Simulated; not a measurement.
## All-electron card of La

```
La
1.0
     0.00000    2.66133    2.66133
     2.66133    0.00000    2.66133
     2.66133    2.66133    0.00000
La
1
Direct
  0.00000 0.00000 0.00000
```

The cell is the one relaxed in the Materials Project (mp-156), not relaxed further here; entries there can be hypothetical.

Spin–orbit coupling is left out, though it moves levels of the heavy atoms by tenths of an eV or more.

Method: DFT, r2SCAN, all-electron LAPW, scalar-relativistic.

Numerical set-up: a Γ-centred 13×13×13 k mesh, Fermi–Dirac smearing of 0.08 eV, basis error target 0.25 meV/atom, no spin polarisation.

```yaml
Pressure_at_this_cell: -0.40 GPa
Band_gap: "none: with an odd electron count and no spin polarisation the bands can't all be full, a metal in this set-up (spin order or a larger cell could open a gap)"
Density_of_states_at_the_Fermi_level_0.2_eV_bin: 2.22 states/eV per cell
Volume_per_atom: 37.70 Å³
```

The run behind this took 13 s on one thread (processor not recorded). The program was a development build.
